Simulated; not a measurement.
Run this with the program through its Python package and show what comes out.

`tmpd_sym.py`
```python
"""Orbits, cells and special points of TmPd."""

import logging
import sys

import dft as az
import numpy as np

logging.basicConfig(stream=sys.stdout, format="%(levelname)s %(message)s")
logger = logging.getLogger("tmpd")
logger.setLevel(logging.INFO)


def main() -> None:
    structure = (
        az.Lattice.cubic(3.437)
        .space_group(221)
        .atom("Tm", (0.5, 0.5, 0.5))
        .atom("Pd", (0.0, 0.0, 0.0))
        .moments(Tm=2)
    )

    read = structure.crystallographic_orbits()
    print("group", read["space_group"], read["hermann_mauguin"], "conventional content", read["formula"])
    print("orbits:", [orbit["symbol"] + " " + str(orbit["wyckoff"]) for orbit in read["orbits"]])
    for pair in read["least_distances"]:
        logger.info(f"  shortest {pair['first']}-{pair['second']}: {pair['distance_ang']:.3f} A")
    print("atoms in the primitive and conventional cells:", len(structure.primitive().resolved().sites), len(structure.conventional().resolved().sites))
    built = structure.resolved()
    vectors = np.array(built.lattice.vectors)
    logger.info("cell vectors (A)")
    print(vectors.round(4) + 0.0)
    for index, site in enumerate(built.sites):
        print(index, site.symbol, np.round(site.position, 4) + 0.0)
    try:
        print({label: tuple(round(v, 4) for v in k) for label, k in az.high_symmetry_points(vectors.tolist()).items()})
    except Exception as error:
        print("no labels:", error)


if __name__ == "__main__":
    main()
```

```console
$ python tmpd_sym.py
group 221 Pm-3m conventional content Tm1Pd1
orbits: ['Tm 1b', 'Pd 1a']
INFO   shortest Tm-Tm: 3.437 A
INFO   shortest Tm-Pd: 2.977 A
INFO   shortest Pd-Pd: 3.437 A
atoms in the primitive and conventional cells: 2 2
INFO cell vectors (A)
[[3.437 0.    0.   ]
 [0.    3.437 0.   ]
 [0.    0.    3.437]]
0 Tm [0.5 0.5 0.5]
1 Pd [0. 0. 0.]
{'M': (0.5, 0.5, 0.0), 'R': (0.5, 0.5, 0.5), 'X': (0.0, 0.5, 0.0), 'Γ': (0.0, 0.0, 0.0)}
```

Time and hardware: the run behind this (2 atoms in its input) needed 0.4 s (wall time) on one thread of Intel Xeon 6975P-C (Granite Rapids). The host was shared with other jobs. The program was a development build.
